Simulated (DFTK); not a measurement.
# TiPt (Pm-3m) in DFTK: reference runs

Reference runs on TiPt: the cell as given and a disturbed copy.

Program: DFTK 0.8.2. These are calculated values, not measurements. Logs are shortened: lines on timing, memory, paths and dates and some standing lists are left out, and cuts for length are marked.

**1. The crystal as given**

It takes space group Pm-3m (No. 221, cubic). Conventional cell: a = 3.192 Å, b = 3.192 Å, c = 3.192 Å, α = 90.00°, β = 90.00°, γ = 90.00°. Pt (site symmetry m-3m) is surrounded by 8 Ti at 2.76 Å. Ti (site symmetry m-3m) has 8 Pt at 2.76 Å as nearest neighbours.

**2. Single point, PBE**

File run.jl:

```julia
using DFTK
using PseudoPotentialData
using Unitful, UnitfulAtomic
using LinearAlgebra, Printf
include("save.jl")
disable_threading()

# lattice vectors are the columns
lattice = austrip(1u"Å") * [         3.192            0.0            0.0;
                      0.0          3.192            0.0;
                      0.0            0.0          3.192]
symbols   = [:Pt, :Ti]
positions = [[0.0, 0.0, 0.0],
             [0.5, 0.5, 0.5]]
pseudopotentials = PseudoFamily("dojo.nc.sr.pbe.v0_4_1.standard.upf")
elements = Dict(s => ElementPsp(s, pseudopotentials) for s in unique(symbols))
atoms    = [elements[s] for s in symbols]

build_model(lattice, positions; symmetries=true) =
    model_DFT(lattice, atoms, positions;
              functionals=PBE(),
              temperature=austrip(0.05u"eV"),
              smearing=Smearing.FermiDirac(),
              symmetries)
Ecut  = 42.0  # hartree
kgrid = [8, 8, 8]
tol   = 1e-6
to_GPa = ustrip(uconvert(u"GPa", 1u"hartree/bohr^3"))

model = build_model(lattice, positions)
basis = PlaneWaveBasis(model; Ecut, kgrid)
display(basis)
scfres = self_consistent_field(basis;
                               tol,
                               nbandsalg=AdaptiveBands(model; n_bands_converge=20))
display(scfres.energies)
@printf "Fermi level: %.6f eV\n" ustrip(auconvert(u"eV", something(scfres.εF, NaN)))
forces = compute_forces_cart(scfres)
println("Forces (eV/Å)")
for (s, f) in zip(symbols, forces)
    @printf "%-3s %12.6f %12.6f %12.6f\n" s ustrip.(auconvert.(u"eV/Å", f))...
end
stress = compute_stresses_cart(scfres)
println("Stress (GPa)")
display(round.(stress * to_GPa; digits=4))
println("Levels at the first k-point (eV): ", round.(ustrip.(auconvert.(u"eV", scfres.eigenvalues[1][1:scfres.n_bands_converge])); digits=4))
save_scf!(scfres; forces, stress)
```

Potentials or basis: dojo.nc.sr.pbe.v0_4_1.standard.upf (PBE).

Command:

```bash
$ julia --threads=1 run.jl  # save.jl only writes the numbers to a file and isn't shown; printed stress counts tension as positive; times include loading and compiling
```

The program printed:

```text
PlaneWaveBasis discretization:

    Ecut                 : 42.0 Ha
    fft_size             : (40, 40, 40), 64000 total points
    kgrid                : MonkhorstPack([8, 8, 8])
    num.   red. kpoints  : 512
    num. irred. kpoints  : 35

    Discretized Model(gga_x_pbe+gga_c_pbe, 3D):
        lattice (in Bohr)    : [6.03201   , 0         , 0         ]
                               [0         , 6.03201   , 0         ]
                               [0         , 0         , 6.03201   ]
        unit cell volume     : 219.48 Bohr³

        atoms                : PtTi
        pseudopot. family    : PseudoFamily("dojo.nc.sr.pbe.v0_4_1.standard.upf")

        num. electrons       : 30
        spin polarization    : none
        temperature          : 0.0018375 Ha
        smearing             : DFTK.Smearing.FermiDirac()

        terms                : Kinetic()
                               AtomicLocal()
                               AtomicNonlocal()
                               Ewald(nothing)
                               PspCorrection()
                               Hartree()
                               Xc(gga_x_pbe, gga_c_pbe)
                               Entropy()
n     Energy            log10(ΔE)   log10(Δρ)   Diag   Δtime
---   ---------------   ---------   ---------   ----   ------
  1   -189.8187695766                   -0.53    6.2    10.1s
  2   -189.9944901901       -0.76       -1.00    1.7    4.34s
  3   -190.0028657183       -2.08       -1.36    2.7    4.78s
  4   -190.0051350842       -2.64       -1.65    1.8    3.77s
  5   -190.0055180227       -3.42       -2.03    1.4    3.63s
  6   -190.0055624933       -4.35       -2.68    2.2    4.21s
  7   -190.0055657310       -5.49       -3.01    2.6    4.46s
  8   -190.0055660831       -6.45       -3.65    1.1    3.56s
  9   -190.0055661163       -7.48       -4.08    2.5    4.66s
 10   -190.0055661210       -8.33       -4.69    1.6    3.73s
 11   -190.0055661213       -9.53       -5.36    2.5    4.49s
 12   -190.0055661213      -11.19       -5.65    2.1    4.31s
 13   -190.0055661213      -11.12       -6.04    1.5    3.84s
Energy breakdown (in Ha):
    Kinetic             60.5587653
    AtomicLocal         -126.9290382
    AtomicNonlocal      8.6381928
    Ewald               -138.7839815
    PspCorrection       5.6345600
    Hartree             33.3642173
    Xc                  -32.4872763
    Entropy             -0.0010056

    total               -190.005566121292
Fermi level: 13.346573 eV
Forces (eV/Å)
Pt     -0.000000    -0.000000     0.000000
Ti     -0.000000    -0.000000     0.000000
Stress (GPa)
3×3 StaticArraysCore.SMatrix{3, 3, Float64, 9} with indices SOneTo(3)×SOneTo(3):
 2.1177  0.0     0.0
 0.0     2.1177  0.0
 0.0     0.0     2.1177
Levels at the first k-point (eV): [-85.5519, -44.2877, -39.6695, -39.6695, -39.6695, -20.453, -20.453, -20.453, 4.74, 7.8039, 7.8039, 10.3965, 10.3965, 10.3965, 13.9844, 13.9844, 15.5463, 15.5463, 15.5463, 20.7762]
```

Run time: 1.9 min. Hardware: 1 thread of AMD EPYC 9R14 (Zen 4), shared host; peak memory 1.8 GiB.

Results:

| Item | Value |
| --- | --- |
| Free energy | -5170.3148 eV |
| Pressure | -2.1 GPa |
| Band gap on the k mesh | none (metal or under the smearing width) |

Levels at points of the mesh, in eV from the Fermi level:
```tsv
k point	band 12	band 13	band 14	band 15	band 16	band 17	band 18	band 19
(0.00, 0.00, 0.00)	-2.95	-2.95	-2.95	0.64	0.64	2.20	2.20	2.20
(-0.50, 0.00, 0.00)	-3.35	-3.35	-2.41	-0.99	-0.72	0.17	0.17	1.35
(-0.50, -0.50, 0.00)	-4.13	-1.48	-0.86	0.04	0.04	1.03	2.13	2.43
(-0.50, -0.50, -0.50)	-1.92	-1.92	-1.92	-1.41	-1.41	2.19	2.19	3.86
```

Spin-orbit coupling is left out, which matters for the levels of Pt.

**3. Single point, PBE (atoms moved at random, drawn with an rms of 0.05 Å)**

run.jl, as its differences from that of step 2:

```diff
@@ -12,4 +12,4 @@
 symbols   = [:Pt, :Ti]
-positions = [[0.0, 0.0, 0.0],
-             [0.5, 0.5, 0.5]]
+positions = [[-0.003348, 0.013192, -0.003233],
+             [0.487542, 0.51089, 0.486282]]
 pseudopotentials = PseudoFamily("dojo.nc.sr.pbe.v0_4_1.standard.upf")
```

Potentials or basis: dojo.nc.sr.pbe.v0_4_1.standard.upf (PBE).

Command:

```bash
$ julia --threads=1 run.jl  # save.jl only writes the numbers to a file and isn't shown; printed stress counts tension as positive; times include loading and compiling
```

The program printed:

```text
PlaneWaveBasis discretization:

    Ecut                 : 42.0 Ha
    fft_size             : (40, 40, 40), 64000 total points
    kgrid                : MonkhorstPack([8, 8, 8])
    num.   red. kpoints  : 512
    num. irred. kpoints  : 512

    Discretized Model(gga_x_pbe+gga_c_pbe, 3D):
        lattice (in Bohr)    : [6.03201   , 0         , 0         ]
                               [0         , 6.03201   , 0         ]
                               [0         , 0         , 6.03201   ]
        unit cell volume     : 219.48 Bohr³

        atoms                : PtTi
        pseudopot. family    : PseudoFamily("dojo.nc.sr.pbe.v0_4_1.standard.upf")

        num. electrons       : 30
        spin polarization    : none
        temperature          : 0.0018375 Ha
        smearing             : DFTK.Smearing.FermiDirac()

        terms                : Kinetic()
                               AtomicLocal()
                               AtomicNonlocal()
                               Ewald(nothing)
                               PspCorrection()
                               Hartree()
                               Xc(gga_x_pbe, gga_c_pbe)
                               Entropy()
n     Energy            log10(ΔE)   log10(Δρ)   Diag   Δtime
---   ---------------   ---------   ---------   ----   ------
  1   -189.8176545392                   -0.53    4.6    86.6s
  2   -189.9945665353       -0.75       -1.00    1.8    57.5s
  3   -190.0027875226       -2.09       -1.36    2.6    55.8s
  4   -190.0050562361       -2.64       -1.66    1.9    42.5s
  5   -190.0054270995       -3.43       -2.03    1.3    37.6s
  6   -190.0054728105       -4.34       -2.67    2.1    49.9s
  7   -190.0054761956       -5.47       -3.05    2.7    53.8s
  8   -190.0054765037       -6.51       -3.68    1.2    41.0s
  9   -190.0054765351       -7.50       -4.22    2.3    49.1s
 10   -190.0054765376       -8.59       -4.86    2.0    47.5s
 11   -190.0054765378       -9.88       -5.29    2.5    49.5s
 12   -190.0054765378      -11.05       -5.57    1.9    42.3s
 13   -190.0054765378      -11.13       -6.00    1.6    45.3s
Energy breakdown (in Ha):
    Kinetic             60.5608111
    AtomicLocal         -126.9598748
    AtomicNonlocal      8.6379372
    Ewald               -138.7691123
    PspCorrection       5.6345600
    Hartree             33.3789820
    Xc                  -32.4877670
    Entropy             -0.0010128

    total               -190.005476537775
Fermi level: 13.344964 eV
Forces (eV/Å)
Pt     -0.070505    -0.017818    -0.081134
Ti      0.070323     0.017774     0.080931
Stress (GPa)
3×3 StaticArraysCore.SMatrix{3, 3, Float64, 9} with indices SOneTo(3)×SOneTo(3):
  2.0171  -0.0094  -0.0432
 -0.0094   2.0111  -0.0109
 -0.0432  -0.0109   2.0191
Levels at the first k-point (eV): [-85.5538, -44.2836, -39.672, -39.6717, -39.6708, -20.4495, -20.4493, -20.449, 4.7407, 7.8009, 7.8042, 10.3898, 10.3978, 10.3979, 13.9778, 13.9857, 15.5432, 15.5437, 15.5528, 20.7783]
```

It took 20 min on 1 thread of AMD EPYC 9R14 (Zen 4), shared host; peak memory 7.5 GiB.

What came out:

```yaml
Free_energy: -5170.3124 eV
Pressure: -2.0 GPa
Largest_force: 0.109 eV/Å
Band_gap_on_the_k_mesh: none (metal or under the smearing width)
```

Forces on the atoms (eV/Å):
```
Pt  -0.071 -0.018 -0.081
Ti   0.070  0.018  0.081
```

Levels at points of the mesh, in eV from the Fermi level:
```
              k point  band 11  band 12  band 13  band 14  band 15  band 16  band 17  band 18  band 19  band 20
   (0.00, 0.00, 0.00)    -5.54    -2.96    -2.95    -2.95     0.63     0.64     2.20     2.20     2.21     7.43
  (-0.50, 0.00, 0.00)    -3.79    -3.36    -3.35    -2.41    -0.98    -0.72     0.18     0.19     1.36     2.69
  (0.00, -0.50, 0.00)    -3.79    -3.36    -3.35    -2.41    -0.97    -0.72     0.19     0.19     1.36     2.69
 (-0.50, -0.50, 0.00)    -4.13    -4.13    -1.48    -0.86     0.04     0.04     1.03     2.14     2.42     2.42
  (0.00, 0.00, -0.50)    -3.79    -3.36    -3.35    -2.41    -0.98    -0.72     0.18     0.18     1.36     2.69
 (-0.50, 0.00, -0.50)    -4.13    -4.13    -1.48    -0.86     0.04     0.04     1.04     2.14     2.43     2.43
 (0.00, -0.50, -0.50)    -4.13    -4.13    -1.48    -0.86     0.03     0.04     1.03     2.14     2.42     2.42
(-0.50, -0.50, -0.50)    -4.68    -1.92    -1.92    -1.92    -1.41    -1.41     2.20     2.20     3.86     8.10
```

The run has no spin-orbit coupling, so splittings on Pt are missing.
